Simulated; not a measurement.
**Equation of state of Nb₃Sb**

A database entry relaxed whole under r2SCAN (Pm-3n):

```
Nb Sb
1.0
     5.28098    0.00000    0.00000
     0.00000    5.28098    0.00000
     0.00000    0.00000    5.28098
Nb Sb
6 2
Cartesian
  1.3202 0.0000 2.6405
  2.6405 3.9607 0.0000
  3.9607 0.0000 2.6405
  2.6405 1.3202 0.0000
  0.0000 2.6405 3.9607
  0.0000 2.6405 1.3202
  0.0000 0.0000 0.0000
  2.6405 2.6405 2.6405
```

The cell was scaled uniformly, its shape held, and the atoms relaxed at each volume with plane-wave PAW DFT (r2SCAN, 500 eV, 7×7×7 Γ-centred mesh, fermi-dirac occupations of width 0.100 eV; no spin, no spin-orbit coupling). One row is withheld.

```json
{"volume (Å³/atom)": "17.305", "energy over the lowest (meV/atom)": "41.6", "pressure (GPa)": "12.79"}
{"volume (Å³/atom)": "17.674", "energy over the lowest (meV/atom)": "?", "pressure (GPa)": "?"}
{"volume (Å³/atom)": "18.042", "energy over the lowest (meV/atom)": "4.3", "pressure (GPa)": "3.89"}
{"volume (Å³/atom)": "18.410", "energy over the lowest (meV/atom)": "0.0", "pressure (GPa)": "0.09"}
{"volume (Å³/atom)": "18.778", "energy over the lowest (meV/atom)": "4.0", "pressure (GPa)": "-3.33"}
{"volume (Å³/atom)": "19.146", "energy over the lowest (meV/atom)": "15.4", "pressure (GPa)": "-6.41"}
{"volume (Å³/atom)": "19.515", "energy over the lowest (meV/atom)": "33.5", "pressure (GPa)": "-9.18"}
```

Q: Fit the pressures of the other rows to the third-order Birch-Murnaghan form.

A: With f = [(V₀/V)^(2/3) − 1]/2 and P = 3B₀f(1 + 2f)^(5/2)[1 + 3(B₀′ − 4)f/2], least squares gives V₀ = 18.42 Å³ an atom, B₀ = 180 GPa and B₀′ = 4.3; the rows miss the fit by less than 0.01 GPa. The slope of the energies differs from these pressures by 0.08 GPa, since they are taken to zero smearing while pressures follow the free energy.

Q: What does the withheld row hold?

A: The fit gives 8.10 GPa at 17.674 Å³; the run gave 8.10 GPa and 17.8 meV an atom.

Caveats: the shape of the cell was held; 0 K, fixed nuclei; the symmetry was kept, and this need not be the phase that is stable at 0 K; one mesh for all volumes; pressure is positive in compression.

Cost: 8 timed runs behind this (inputs of 8 atoms) needed 34 to 69 s of wall time each (median 43 s), on 2 threads of Intel Xeon Platinum 8259CL (Skylake/Cascade Lake). Launch command: `dft run input.yaml --threads 2 --pin off --max-ram 5632MiB --backend cpu --events-out ev --progress --plain --runs-dir out`. The hosts were shared with other jobs. The program was a development build.
